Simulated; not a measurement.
## Al3Ru2 (I4/mmm), ideal shear of a crystal plane

Method: DFT PBEsol, scalar-relativistic, plane waves, PAW. Cutoff 420 eV, Γ-centred 15×15×4 k-points, Gaussian smearing of 0.15 eV. No spin polarisation. Energies are free energies at this smearing, counted from the undisturbed cell; pressure is positive in compression.

Reference structure (relaxed at this level; it needn't be the usual structure):

```yaml
crystal:
  lattice:
    - [-3.07336, 0.00000, 0.00000]
    - [0.00000, -3.07336, 0.00000]
    - [0.00000, 0.00000, 14.25166]
  atoms:
    - { symbol: Al, position: [0.50000, 0.50000, 0.25000] }
    - { symbol: Al, position: [0.00000, 0.00000, 0.75000] }
    - { symbol: Al, position: [0.50000, 0.50000, 0.05626] }
    - { symbol: Al, position: [0.00000, 0.00000, 0.55626] }
    - { symbol: Al, position: [0.50000, 0.50000, 0.44374] }
    - { symbol: Al, position: [0.00000, 0.00000, 0.94374] }
    - { symbol: Ru, position: [0.00000, 0.00000, 0.35566] }
    - { symbol: Ru, position: [0.50000, 0.50000, 0.85566] }
    - { symbol: Ru, position: [0.00000, 0.00000, 0.14434] }
    - { symbol: Ru, position: [0.50000, 0.50000, 0.64434] }
```

The cut lies on the cell's a–b face, a (0 0 1) plane (indices in the standard cell, whose axes needn't be the Cartesian ones shown) of area 9.45 Å², between layers 1.60 Å apart. Vector c is tilted by f times 1·a − 1·b (length 4.346 Å) with the atoms' Cartesian places fixed: one unrelaxed fault a cell. The traction is dγ/du, the slope of γ against the slip u in Å. Some rows repeat others by symmetry and weren't run.

```
     f  γ (mJ/m²) traction (GPa)
0.0000          0             0.0
0.0833        502            28.7
0.1667       2202            67.2
0.2500       5476           113.6
0.3333      10211           141.4
0.4167      14953           106.7
0.5000      17033             0.0
0.5833      14953          -106.7
0.6667      10211          -141.4
0.7500       5476          -113.6
0.8333       2202           -67.2
0.9167        502           -28.7
```

Question: Read off the first barrier and the stress needed to climb it, and compare with Frenkel's sinusoid.

Answer: The first sampled maximum lies at f = 0.500, a slip of 2.17 Å, with γ ≈ 17033 mJ/m², which stands in for the unstable fault energy γ_us, and the steepest sampled slope before it is 141.4 GPa. A sinusoid γ = γ_us sin²(πu/λ) with its maximum there has λ = 4.35 Å and a largest slope πγ_us/λ = 123.1 GPa (1 mJ/m² per Å = 0.01 GPa). The stand-in is too high: a rotation axis of order three or more passes through this point, so the curvature is the same in every direction of the plane and the point is a peak of the γ-surface, which slip goes round.

Question: Is there a metastable fault on this line?

Answer: Apart from points where γ returns to about zero, no local minimum shows among the samples, so at this sampling the line offers no fault for a dislocation to split on; a fault can still lie off the line.

The cut is rigid; relaxing the faces lowers these energies and usually the stresses.

In a metal these slopes depend on the k mesh and the smearing.

Cost: 7 runs of about 11 core-minutes in all, on Intel Xeon Platinum 8259CL (Skylake/Cascade Lake) (shared hosts).